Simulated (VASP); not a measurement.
# CuCl: band structure with HSE03

Crystal: CuCl.

```
CELL_PARAMETERS angstrom
3.91000 0.00000 0.00000
-1.95500 3.38616 0.00000
0.00000 0.00000 6.42000
ATOMIC_POSITIONS crystal
Cu 0.66667 0.33333 0.50000
Cu 0.33333 0.66667 0.00000
Cl 0.66667 0.33333 0.88500
Cl 0.33333 0.66667 0.38500
```

```
Program                            : VASP 6.6.1
Task                               : band structure
Functional                         : HSE03
Potentials or basis                : VASP PAW PBE potentials, release 64 (Cu, Cl)
Cutoff                             : 520 eV
k mesh                             : 6 × 6 × 4
Occupations                        : gaussian, width 0.02 eV
Spin                               : no spin polarisation
Ladder                             : free
Grid for exact exchange (PRECFOCK) : Fast
Further INCAR settings             : ALGO = Normal; EDIFF = 1e-07; NBANDS = 26
```

* Pressure: -1.9 GPa
* Largest force: 0.067 eV/Å
* Band gap on the k mesh: 2.01 eV, direct
* Band gap along the path: 2.01 eV, direct

Forces on the atoms (eV/Å):
```
Cu   0.000  0.000  0.067
Cu   0.000  0.000  0.067
Cl   0.000  0.000 -0.067
Cl   0.000  0.000 -0.067
```

Stress tensor (GPa, compression positive):
```
-1.65  0.00  0.00
 0.00 -1.65  0.00
 0.00  0.00 -2.40
```

Levels at the corners of the path, in eV from the valence-band top:
```csv
point,band 15,band 16,band 17,band 18,band 19,band 20,band 21,band 22
Γ,-0.49,-0.23,0.00,0.00,2.01,4.22,8.11,8.35
M,-1.25,-1.21,-0.68,-0.65,4.89,5.50,6.21,7.26
M,-1.25,-1.21,-0.68,-0.65,4.89,5.50,6.21,7.26
K,-1.25,-1.07,-0.95,-0.95,6.13,6.27,6.27,7.90
K,-1.25,-1.07,-0.95,-0.95,6.13,6.27,6.27,7.90
Γ,-0.49,-0.23,0.00,0.00,2.01,4.22,8.11,8.35
Γ,-0.49,-0.23,0.00,0.00,2.01,4.22,8.11,8.35
A,-0.25,-0.25,-0.25,-0.25,3.64,3.64,7.36,7.36
A,-0.25,-0.25,-0.25,-0.25,3.64,3.64,7.36,7.36
L,-0.93,-0.93,-0.92,-0.92,4.84,4.84,6.83,6.83
L,-0.93,-0.93,-0.92,-0.92,4.84,4.84,6.83,6.83
H,-1.25,-1.25,-0.90,-0.90,5.93,5.93,7.18,7.18
H,-1.25,-1.25,-0.90,-0.90,5.93,5.93,7.18,7.18
A,-0.25,-0.25,-0.25,-0.25,3.64,3.64,7.36,7.36
L,-0.93,-0.93,-0.92,-0.92,4.84,4.84,6.83,6.83
M,-1.25,-1.21,-0.68,-0.65,4.89,5.50,6.21,7.26
K,-1.25,-1.07,-0.95,-0.95,6.13,6.27,6.27,7.90
H,-1.25,-1.25,-0.90,-0.90,5.93,5.93,7.18,7.18
```

It took 47 min on 4 MPI ranks on Intel(R) Xeon(R) 6975P-C (Granite Rapids), with other jobs on the host, peak memory 0.45 GiB a rank.

Caveat: the PAW data sets were made with another functional, which shifts forces and pressure a little.
